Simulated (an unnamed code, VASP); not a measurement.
# ZnS in two plane-wave programs, part 2 of 2

Wanted: the spread between two codes on one cell, functional and k mesh. The two relaxations start from unlike cells of this crystal (the structure described is the unnamed code's start), so only their ends are compared.

VASP 6.6.1 and the unnamed code.

So far: Starting point; VASP: relaxation of cell and atoms, PBE.

## (3) the unnamed code: relaxation of cell and atoms, PBE

Level of this step: the unnamed code beside VASP: Kohn-Sham DFT, plane waves, PBE (unnamed code).

The unnamed code runs on its default PAW (the set named soft_2) files.

Its own start cell and the same functional, mesh and smearing now go to the unnamed code, which takes its cutoff from its data sets.

input.yaml

```yaml
crystal:
  lattice:
    - [3.8079618786, 0.0, 0.0]
    - [-1.9039809393, 3.2977917235, 0.0]
    - [0.0, 0.0, 18.67874373]
  atoms:
    - { symbol: Zn, position: [0.33333333, 0.66666667, 0.83326482] }
    - { symbol: Zn, position: [0.66666667, 0.33333333, 0.33326482] }
    - { symbol: Zn, position: [0.66666667, 0.33333333, 0.66686373] }
    - { symbol: Zn, position: [0.33333333, 0.66666667, 0.16686373] }
    - { symbol: Zn, position: [0.0, 0.0, 0.49994121] }
    - { symbol: Zn, position: [0.0, 0.0, 0.99994121] }
    - { symbol: S, position: [0.33333333, 0.66666667, 0.95811559] }
    - { symbol: S, position: [0.66666667, 0.33333333, 0.45811559] }
    - { symbol: S, position: [0.66666667, 0.33333333, 0.79170821] }
    - { symbol: S, position: [0.33333333, 0.66666667, 0.29170821] }
    - { symbol: S, position: [0.0, 0.0, 0.62510743] }
    - { symbol: S, position: [0.0, 0.0, 0.12510743] }
kpoints:
  mp_grid: { grid: [9, 9, 2] }
hamiltonian:
  xc: pbe
scf:
  occupations: { method: gaussian, width: 0.02 }
output:
  forces: true
  stress: true
  eigenvalues: true
relax:
  adjacent_minimum: "off"
  f_tol: 0.005
  max_steps: 60
  cell: { stress_tol: 0.03 }
```

The run is started by

```bash
$ dft run input.yaml --threads 4 --pin off --max-ram 16384MiB --backend cpu --events-out ev --progress --plain --runs-dir out
```

Numbers of over 12 decimals in the logs are rounded to 6 here.

The log of the run:

```text
Engine: dft, aarch64-unknown-linux-gnu
Pseudopotentials: kind: paw
Pseudopotential: Zn, paw, valence charge 12, recommended cutoff 420 eV (normal), Zn.paw
Pseudopotential: S, paw, valence charge 6, recommended cutoff 420 eV (normal), S.paw
Functional definition: PBE
  parameter kappa = 0.804
  parameter beta = 0.066725
  exchange = pbe_x(kappa = kappa, mu = beta*pi^2/3)
  correlation = pbe_c(beta = beta)
Crystal: 12 atoms, lattice volume = 234.565 Å³
Basis set: ecut = 420 eV, 4611 PW (Γ), exchange–correlation on 54×54×250 points (8 copies of the dense FFT grid, shifted against one another)
Bands: 66, of which v1, the nominal top of the filled ones, is band 54 counted from 1 (53 counted from 0)
Symmetry: 12 space group operations
Space group: P63mc (ITA 186), of the structure as read, at distance tolerance 6.2e-5 Å
k-points: 24 of 162
Non-local potential: Zn, projectors of the file, l = 0: 2, l = 1: 2, l = 2: 3, l = 3: 1
Non-local potential: S, projectors of the file, l = 0: 2, l = 1: 2, l = 2: 2
PAW form: soft (Blöchl's): semilocal exchange-correlation on the pseudo side does not see the compensation charge
PAW one-centre angular grid: Zn, 590 points (default); XC on 64 Gauss nodes
PAW one-centre angular grid: S, 110 points (default); XC on 64 Gauss nodes
Initial density: superposition of atomic densities (neutral atoms: chi_scale 0, normalization atom), corrected by the library's trained network
Initial wavefunctions: pseudopotential atomic-orbital guess
Functional: x = pbe(κ = 0.804, μ = 0.219515), c = pbe(β = 0.066725)
SCF iter   1: F=—  HF=-25336.340743 eV  |F-HF|=—  |Δ(HF+E_count)|=         —  Δρ=6.46e-4  dr2=1.98e-3  ethr=1.77e-3  ⟨swp⟩=8.7  Hψ=6727  notcnv=0  defer=8
preconditioner: auto → Resta (q_TF=auto, 2.397 Å⁻¹)  ε∞=6.6  [insulator: Δε(μ)=2.167 eV  Ē_g=10.674 eV  σ=0.020 eV  W_gap=1.00  n_scr=68 (ndim 8)  ℏωp=25.2 eV  f_vac=0.029  D(μ)=0.00/eV (n_scr^D=0)  ε∞_Penn≈6.6]
SCF iter   2: F=—  HF=-25336.342998 eV  |F-HF|=—  |Δ(HF+E_count)|=   2.26e-3  Δρ=5.23e-4  dr2=7.52e-4  ethr=1.84e-6  ⟨swp⟩=2.8  Hψ=3780  notcnv=0  defer=91
SCF iter   3: F=—  HF=-25336.343215 eV  |F-HF|=—  |Δ(HF+E_count)|=   2.17e-4  Δρ=3.84e-4  dr2=2.10e-4  ethr=6.96e-7  ⟨swp⟩=2.0  Hψ=2615  notcnv=0  defer=91
SCF iter   4: F=—  HF=-25336.343087 eV  |F-HF|=—  |Δ(HF+E_count)|=   1.28e-4  Δρ=8.65e-5  dr2=1.94e-5  ethr=1.94e-7  ⟨swp⟩=2.0  Hψ=2615  notcnv=0  defer=91
SCF iter   5: F=—  HF=-25336.342880 eV  |F-HF|=—  |Δ(HF+E_count)|=   2.07e-4  Δρ=3.34e-5  dr2=6.43e-6  ethr=1.80e-8  ⟨swp⟩=2.0  Hψ=1895  notcnv=0  defer=91
SCF iter   6: F=—  HF=-25336.342881 eV  |F-HF|=—  |Δ(HF+E_count)|=   1.01e-6  Δρ=1.24e-5  dr2=7.29e-7  ethr=5.95e-9  ⟨swp⟩=2.1  Hψ=1939  notcnv=0  defer=91
SCF iter   7: F=—  HF=-25336.342881 eV  |F-HF|=—  |Δ(HF+E_count)|=   2.74e-7  Δρ=8.66e-6  dr2=1.10e-7  ethr=6.75e-10  ⟨swp⟩=2.0  Hψ=2735  notcnv=0  defer=91
SCF iter   8: F=-25336.342881 eV  HF=-25336.342881 eV  |F-HF|=1.21e-8  |Δ(HF+E_count)|=   4.68e-8  Δρ=1.91e-6  dr2=8.56e-9  ethr=9.26e-11  ⟨swp⟩=10.3  Hψ=6966  notcnv=0
SCF 1 converged in 8 iterations: F = -25336.342881 eV  dr2 = 8.56e-9
  greatest PAW one-centre occupation: 0.983 electrons in one spin orbital (limit 2), on the Zn atom at site 3 (counted from 0), in its partial waves of l = 2
relax step   1: F+E_penalty+E_count = -25336.34288107 eV  Δ(F+E_penalty+E_count) = +0.000e0 eV  max|allowed force component| = 1.069e-2 eV/Å  Δτ_max = 0.0000 Å  P = +2.330 GPa  Ω = 234.565 Å³  (8 SCF iters, dr2 threshold 1.00e-7 eV, accepted)
[...]
relax step   4: F+E_penalty+E_count = -25336.39258710 eV  Δ(F+E_penalty+E_count) = +4.127e-5 eV  max|allowed force component| = 7.575e-4 eV/Å  Δτ_max = 0.0002 Å  P = +0.001 GPa  Ω = 242.031 Å³  energy of the carried Pulay correction = -3.126e-3 eV  (5 SCF iters, dr2 threshold 6.00e-9 eV, accepted)
[...]
relax step   5: F+E_penalty+E_count = -25336.39563617 eV  Δ(F+E_penalty+E_count) = -3.049e-3 eV  max|allowed force component| = 7.527e-4 eV/Å  Δτ_max = 0.0000 Å  P = +0.000 GPa  Ω = 242.031 Å³  stress off target by 1.58e-3 GPa  SCF on the basis re-selected at this cell (its energy is not comparable with the rows above)  (8 SCF iters)
basis re-selected at this cell: Δ(F+E_penalty+E_count) = -3.049e-3 eV, ΔP = -0.001 GPa vs the last step (what re-selecting the basis moved, of the pressure what is left beyond the Pulay correction that the steps carried, after the strain that the cell walked since its last selection, with what the two solves' SCF thresholds leave and, on support functions, any second-order correction that the steps lacked; it is no measure of the basis error at this ecutwfc). The dense FFT grid was sized anew with the basis: this SCF ran on 27×27×128 points, the steps before it on 27×27×125, so part of this shift can come from that change (see relax.cell in the input reference). [rest of the remark cut]
SCF converged after 8 iterations
Free energy (F): -25336.395636 eV
Harris-Foulkes:  -25336.395636 eV  (|F-HF|=4.73e-11)
Internal energy: -25336.395636 eV  (E = F + TS)
E sigma→0 (E₀):  -25336.395636 eV
Fermi energy:    6.525633 eV
--- Per-component energies (eV) ---
  E_band       = 7.784018
  E_kinetic    = 1426.813297
  E_local      = -12338.294174  (includes V_loc(G=0)·N_el)
  E_nonlocal   = 3857.568369
  E_hartree    = 5156.720174
  E_xc         = -1404.643884
  E_vxc        = -834.961804  (∫ρ·V_xc dr)
  E_paw        = -14572.655704  (= ΣΔE_a)
  E_vpaw       = -2416.780231  (= ΣTr[D̂ρ^β])
  E_aug_tail   = -0.002105  (compensation charges beyond the density's cutoff)
  E_ewald      = -7461.901607
  E_smearing   = -0.000000  (= −TS)
  E_closure    = 0.000000  (closes the sum)
  Σ components = -25336.395636   (vs F -25336.395636, Δ=0.00e0)
--- Forces (eV/Å), atoms counted from 1 ---
  atom   1  Zn     0.00000000     0.00000000     0.00041605
  atom   2  Zn     0.00000000    -0.00000000     0.00041605
  atom   3  Zn     0.00000000     0.00000000     0.00065536
  atom   4  Zn    -0.00000000    -0.00000000     0.00065536
  atom   5  Zn    -0.00000000    -0.00000000     0.00008751
  atom   6  Zn     0.00000000     0.00000000     0.00008751
  atom   7  S     -0.00000000    -0.00000000    -0.00000072
  atom   8  S      0.00000000     0.00000000    -0.00000072
  atom   9  S     -0.00000000    -0.00000000    -0.00075276
  atom  10  S      0.00000000     0.00000000    -0.00075276
  atom  11  S      0.00000000    -0.00000000    -0.00040553
  atom  12  S      0.00000000     0.00000000    -0.00040553
  max |Σ_I F_I| component: 1.50e-7 eV/Å
--- Stress (GPa, compression-positive) ---
        0.001215       0.000000       0.000000
       -0.000000       0.001215       0.000000
        0.000000       0.000000      -0.001578
  P = ⅓ Tr σ = 0.0003 GPa (0.003 kbar)
--- Band table (eV; the first three rows and the last of 24) ---
  k-point 0: bands = [... 50 lower, 5.2789, 5.4825, 5.5077, 5.5077, 7.5434, 8.6224, 8.7007, 8.7561, ... 8 higher]
  k-point 1: bands = [... 50 lower, 5.4429, 5.4429, 5.4429, 5.4429, 8.0235, 8.0235, 8.7269, 8.7269, ... 8 higher]
  k-point 2: bands = [... 50 lower, 5.1460, 5.1542, 5.3837, 5.4095, 8.2118, 9.0852, 9.2044, 9.2662, ... 8 higher]
  k-point 23: bands = [... 50 lower, 3.8788, 3.8788, 4.0177, 4.0177, 10.1719, 10.1719, 10.2321, 10.2321, ... 8 higher]
--- Relaxed structure (4 steps of the walk, 4 accepted, 1 SCFs on fresh bases) ---
  F+E_penalty+E_count = -25336.39563617 eV   max|allowed force component| = 7.527e-4 eV/Å   (the final SCF, on the basis selected at the relaxed cell)
  cell:  # Å, volume = 242.0313 Å³
    - [3.847747, 0, 0]
    - [-1.923873, 3.332247, 1.284511175054625e-18]
    - [0, 7.275491319283447e-18, 18.876782]
  atoms:
    - { symbol: Zn, position: [0.333333, 0.666667, 0.833267] }
    - { symbol: Zn, position: [0.666667, 0.333333, 0.333267] }
    - { symbol: Zn, position: [0.666667, 0.333333, 0.666788] }
    - { symbol: Zn, position: [0.333333, 0.666667, 0.166788] }
    - { symbol: Zn, position: [0, 0, 0.500021] }
    - { symbol: Zn, position: [0, 0, 1.000021] }
    - { symbol: S, position: [0.333333, 0.666667, 0.958150] }
    - { symbol: S, position: [0.666667, 0.333333, 0.458150] }
    - { symbol: S, position: [0.666667, 0.333333, 0.791649] }
    - { symbol: S, position: [0.333333, 0.666667, 0.291649] }
    - { symbol: S, position: [0, 0, 0.625127] }
    - { symbol: S, position: [0, 0, 0.125127] }
```

Run time: 52 s. Hardware: 4 threads of Arm Neoverse V2, shared host; peak memory 0.82 GiB.

## (4) Side by side

Known differences besides the potentials themselves: the cutoff is 420 eV in the unnamed code and 500 eV in VASP; the unnamed code adds a Pulay correction to the stress that steers its cell, VASP none. Total energies have different zeros and are not compared.

Compared:

```
                                         quantity  unnamed   VASP  difference
                                      volume (Å³)  242.03  242.55     -0.21 %
edge a after relaxation, in the typed setting (Å)   3.848   3.850     -0.07 %
edge c after relaxation, in the typed setting (Å)  18.877  18.890     -0.07 %
```

## (5) Summary of results

```json
{
  "difference in volume (relaxation of cell and atoms, PBE)": "-0.21 %"
}
```

In words: The difference in volume is -0.21 % (relaxation of cell and atoms, PBE), within the 1.2 % picked in this series as the mark of a large difference, as far as the stopping tolerances let one tell. 2 further pairs of this series are not shown here. How closely two codes agree says nothing of how well the functional describes the real material.

[Lines on the potential files, build, host, timing and source positions are cut from VASP's logs without a mark.]

[Logs are printed without paths, hosts, clocks, repeated set-up lines and the standing remarks that a program may print on its own settings, such as how far it seeks lower states.]

[Hosts, paths, dates, database ids (printed as entryN), source tags and the programs' standing remarks are cut or masked in the printed files.]

[VASP runs that did not converge can be left out without a line of their own.]
